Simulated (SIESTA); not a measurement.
# BiSe (Fm-3m) in SIESTA: equation of state, part 2 of 2

SIESTA 5.4.2. The steps go on from the part before.

## 4. Single point, PBE, 26.33 Å³/atom

BiSe.fdf reads:

```
SystemName                      BiSe
SystemLabel                     BiSe
NumberOfSpecies                 2
NumberOfAtoms                   2
%block ChemicalSpeciesLabel
  1  83 Bi
  2  34 Se
%endblock ChemicalSpeciesLabel

LatticeConstant                 1.0 Ang
%block LatticeVectors
     0.0000000000     2.9748987232     2.9748987232
     2.9748987232     0.0000000000     2.9748987232
     2.9748987232     2.9748987232     0.0000000000
%endblock LatticeVectors
AtomicCoordinatesFormat         Ang
%block AtomicCoordinatesAndAtomicSpecies
     0.0000000000     0.0000000000     0.0000000000  1
     2.9748987232     2.9748987232     2.9748987232  2
%endblock AtomicCoordinatesAndAtomicSpecies

%block kgrid.MonkhorstPack
    8   0   0  0.0
    0   8   0  0.0
    0   0   8  0.0
%endblock kgrid.MonkhorstPack
XC.Functional                   GGA
XC.Authors                      PBE
PAO.BasisSize                   DZP
PAO.EnergyShift                 0.003 Ry
Mesh.Cutoff                     500 Ry
OccupationFunction              FD
ElectronicTemperature           0.05 eV
MaxSCFIterations                120
SCF.MustConverge                false
SCF.Mixer.Method                Pulay
SCF.Mixer.Weight                0.25
SCF.Mixer.History               8
SCF.DM.Tolerance                5.0e-05
SCF.H.Tolerance                 1.0e-03 eV
WriteForces                     true
Charge.Mulliken                 end
%block PAO.Basis
  Bi 4
  n=6 0 2
    5.784 0.000
  n=6 1 2
    8.130 0.000
  n=5 2 2
    3.882 0.000
  n=6 2 1
    8.130
  Se 4
  n=4 0 2
    5.139 0.000
  n=4 1 2
    6.735 0.000
  n=3 2 2
    2.657 0.000
  n=4 2 1
    6.735
%endblock PAO.Basis
```

Potentials or basis: PseudoDojo 0.4 standard (PBE files), DZP (energy shift 0.003 Ry; two zetas on semicore shells).

Launch:

```bash
siesta < BiSe.fdf > BiSe.out 2>&1
```

BiSe.out:

```text
Version         : 5.4.2

                           ***********************
                           *  WELCOME TO SIESTA  *
                           ***********************

 NOTE: Siesta V5 introduces some new defaults for basis-set generation
 NOTE: which might lead to slightly different numerical results.
 NOTE: Please see the manual for full details and compatibility measures.

reinit: Reading from standard input
reinit: Dumping input in INPUT_TMP.98735
************************** Dump of input data file ****************************
SystemName                      BiSe
SystemLabel                     BiSe
NumberOfSpecies                 2
NumberOfAtoms                   2
%block ChemicalSpeciesLabel
  1  83 Bi
  2  34 Se
%endblock ChemicalSpeciesLabel
LatticeConstant                 1.0 Ang
%block LatticeVectors
     0.0000000000     2.9748987232     2.9748987232
     2.9748987232     0.0000000000     2.9748987232
     2.9748987232     2.9748987232     0.0000000000
%endblock LatticeVectors
AtomicCoordinatesFormat         Ang
%block AtomicCoordinatesAndAtomicSpecies
     0.0000000000     0.0000000000     0.0000000000  1
     2.9748987232     2.9748987232     2.9748987232  2
%endblock AtomicCoordinatesAndAtomicSpecies
%block kgrid.MonkhorstPack
[... 722 lines left out ...]
siesta:           0.00067024          0.00067024  Ry/Bohr**3
siesta:           0.06153896          0.06153896  eV/Ang**3
siesta:          98.59629171         98.59629171  kBar

Basis Enthalpy Calculation:
    Basis Pressure for species 1(Bi) :      0.2000000 GPa
    Basis Pressure for species 2(Se) :      0.2000000 GPa

    Orbital volume contribution        =           1.909872 eV
    (Free)E + p_basis*V_orbitals       =       -5529.001586 eV
    (Free)Eharris+ p_basis*V_orbitals  =       -5529.001586 eV

mulliken: Atomic and Orbital Populations:

Species: Bi
Atom  Qatom  Qorb
               6s      6s      6py     6pz     6px     6py     6pz     6px
               5dxy    5dyz    5dz2    5dxz    5dx2-y2 5dxy    5dyz    5dz2
               5dxz    5dx2-y2 6dxy    6dyz    6dz2    6dxz    6dx2-y2
   1 14.783   1.857   0.039   0.803   0.803   0.803   0.022   0.022   0.022
              1.957   1.957   1.945   1.957   1.945   0.050   0.050   0.052

              0.050   0.052   0.036   0.036   0.144   0.036   0.144

Species: Se
Atom  Qatom  Qorb
               4s      4s      4py     4pz     4px     4py     4pz     4px
               3dxy    3dyz    3dz2    3dxz    3dx2-y2 3dxy    3dyz    3dz2
               3dxz    3dx2-y2 4dxy    4dyz    4dz2    4dxz    4dx2-y2
   2 16.217   1.821   0.038   1.208   1.208   1.208   0.122   0.122   0.122
              2.002   2.002   2.004   2.002   2.004   0.001   0.001   0.002

              0.001   0.002   0.038   0.038   0.118   0.038   0.118

mulliken: Qtot =       31.000

Mulliken Atomic Populations:
Atom #   charge [q] valence [e]  Species
     1     0.216882   14.783118  Bi
     2    -0.216882   16.216882  Se
 Total     0.000000

Job completed
```

Run time: 27 s. Hardware: 1 thread of Arm Neoverse V2, shared host; peak memory 0.22 GiB.

Results:

- Free energy: -5530.9115 eV
- Pressure: 9.9 GPa
- Band gap on the k mesh: none (metal or under the smearing width)

Caveat: spin-orbit coupling is left out, which moves the levels of the heavy elements; the basis of atomic orbitals isn't converged, which shifts pressures, moduli and gaps.

## 5. Single point, PBE, 27.40 Å³/atom

BiSe.fdf: that of step 4 with these lines changed.

```diff
@@ -11,5 +11,5 @@
 %block LatticeVectors
-     0.0000000000     2.9748987232     2.9748987232
-     2.9748987232     0.0000000000     2.9748987232
-     2.9748987232     2.9748987232     0.0000000000
+     0.0000000000     3.0148350151     3.0148350151
+     3.0148350151     0.0000000000     3.0148350151
+     3.0148350151     3.0148350151     0.0000000000
 %endblock LatticeVectors
@@ -18,3 +18,3 @@
      0.0000000000     0.0000000000     0.0000000000  1
-     2.9748987232     2.9748987232     2.9748987232  2
+     3.0148350151     3.0148350151     3.0148350151  2
 %endblock AtomicCoordinatesAndAtomicSpecies
```

Launch:

```bash
siesta < BiSe.fdf > BiSe.out 2>&1
```

Run time: 27 s. Hardware: 1 thread of Arm Neoverse V2, shared host; peak memory 0.22 GiB.

It converged, with:

```
Free energy            : -5531.0191 eV
Pressure               : 6.3 GPa
Band gap on the k mesh : none (metal or under the smearing width)
```

Caveat: spin-orbit coupling is left out, which moves the levels of the heavy elements; the basis of atomic orbitals isn't converged, which shifts pressures, moduli and gaps.

## 6. Single point, PBE, 27.94 Å³/atom

BiSe.fdf: that of step 5 with these lines changed.

```diff
@@ -11,5 +11,5 @@
 %block LatticeVectors
-     0.0000000000     3.0148350151     3.0148350151
-     3.0148350151     0.0000000000     3.0148350151
-     3.0148350151     3.0148350151     0.0000000000
+     0.0000000000     3.0344124144     3.0344124144
+     3.0344124144     0.0000000000     3.0344124144
+     3.0344124144     3.0344124144     0.0000000000
 %endblock LatticeVectors
@@ -18,3 +18,3 @@
      0.0000000000     0.0000000000     0.0000000000  1
-     3.0148350151     3.0148350151     3.0148350151  2
+     3.0344124144     3.0344124144     3.0344124144  2
 %endblock AtomicCoordinatesAndAtomicSpecies
```

Potentials or basis: PseudoDojo 0.4 standard (PBE files), DZP (energy shift 0.003 Ry; two zetas on semicore shells).

Launch:

```bash
siesta < BiSe.fdf > BiSe.out 2>&1
```

It took 27 s on 1 thread of Arm Neoverse V2, shared host; peak memory 0.22 GiB.

Results (log left out):

| Quantity | Value |
| --- | --- |
| Free energy | -5531.0564 eV |
| Pressure | 4.8 GPa |
| Band gap on the k mesh | none (metal or under the smearing width) |

Caveat: spin-orbit coupling is left out, which moves the levels of the heavy elements; the basis of atomic orbitals isn't converged, which shifts pressures, moduli and gaps.

## 7. Single point, PBE, 28.48 Å³/atom

BiSe.fdf: that of step 6 with these lines changed.

```diff
@@ -11,5 +11,5 @@
 %block LatticeVectors
-     0.0000000000     3.0344124144     3.0344124144
-     3.0344124144     0.0000000000     3.0344124144
-     3.0344124144     3.0344124144     0.0000000000
+     0.0000000000     3.0537404032     3.0537404032
+     3.0537404032     0.0000000000     3.0537404032
+     3.0537404032     3.0537404032     0.0000000000
 %endblock LatticeVectors
@@ -18,3 +18,3 @@
      0.0000000000     0.0000000000     0.0000000000  1
-     3.0344124144     3.0344124144     3.0344124144  2
+     3.0537404032     3.0537404032     3.0537404032  2
 %endblock AtomicCoordinatesAndAtomicSpecies
```

Launch:

```bash
siesta BiSe.fdf > BiSe.out 2>&1
```

It took 26 s on 1 thread of Arm Neoverse V2, shared host; peak memory 0.21 GiB.

Results (log left out):

| Property | Result |
| --- | --- |
| Free energy | -5531.0842 eV |
| Pressure | 3.5 GPa |
| Band gap on the k mesh | none (metal or under the smearing width) |

Caveat: spin-orbit coupling is left out, which moves the levels of the heavy elements; the basis of atomic orbitals isn't converged, which shifts pressures, moduli and gaps.

## 8. Equation of state, PBE

Potentials or basis: PseudoDojo 0.4 standard (PBE files), DZP (energy shift 0.003 Ry; two zetas on semicore shells).

This step only gathers the single runs of the series.

Results:

```
Equilibrium volume : 30.19 Å³/atom (rough: see the caveat)
Bulk modulus       : 52 GPa (rough)
```

Energy against volume, from the lowest point:
```
volume (Å³/atom)  energy (meV/atom)
          25.253             166.54
          25.791             122.76
          26.328              86.36
          26.865              56.50
          27.403              32.52
          27.940              13.88
          28.477               0.00
```

Caveat: the minimum lies near or beyond the end of the volumes run; spin-orbit coupling is left out, which moves the levels of the heavy elements; the basis of atomic orbitals isn't converged, which shifts pressures, moduli and gaps.
